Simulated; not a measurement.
The system is YN.

```
CELL_PARAMETERS angstrom
0.00000 2.64799 2.64799
2.64799 0.00000 2.64799
2.64799 2.64799 0.00000
ATOMIC_POSITIONS crystal
Y 0.00000 0.00000 0.00000
N 0.25000 0.25000 0.25000
```

The cell comes from a database or a generator and needn't be the stable form of this composition.

| Item | Value |
| --- | --- |
| Program | unnamed code |
| Task | relaxation of cell and atoms |
| Functional | LDA |
| Potentials or basis | built-in PAW |
| Cutoff | 420 eV (not typed: the program's choice for these potentials) |
| k mesh | 9 × 9 × 9 |
| Occupations | fermi-dirac, width 0.05 eV |
| Spin | no spin polarisation |

At the start: volume 18.57 Å³/atom.

How do energy, volume and symmetry change on relaxing?

It ends after 7 steps and the volume is 17.43 Å³/atom (-6.1 %); space group F-43m (No. 216, to 0.05 Å).

The path:
```
step  energy change (eV)  largest force (eV/Å)  volume (Å³)
   1              0.0000                0.0000        37.13
   2             -0.0420                0.0000        33.71
   3             -0.0561                0.0000        35.00
   4             -0.0564                0.0000        34.90
   5             -0.0530                0.0000        34.90
   6             -0.0531                0.0000        34.86
   7             -0.0529                0.0000        34.86
```

Final structure:
```xyz
2
Lattice="0.0000 2.5927 2.5927 2.5927 0.0000 2.5927 2.5927 2.5927 0.0000" Properties=species:S:1:pos:R:3 pbc="T T T"
Y     0.0000    0.0000    0.0000
N     1.2964    1.2964    1.2964
```

Caveat: the plane-wave basis is chosen anew once the cell has moved, so the energies of steps on either side of that aren't comparable; the pressure holds a Pulay correction of +0.3 GPa for the finite cutoff; the PAW data sets come from PBE, with cores solved anew for the run's functional, which leaves a small shift of forces and pressure.

Time and hardware: the LDA cell relaxation behind this (2 atoms in its input) needed 7.6 s of wall time on 2 threads of Arm Neoverse V1, with a peak memory of 0.3 GiB. The command was `dft run input.yaml --threads 2 --pin off --max-ram 5632MiB --backend cpu --events-out ev --progress --plain --runs-dir out`. The host was shared, so the time is rough. The program was a development build.
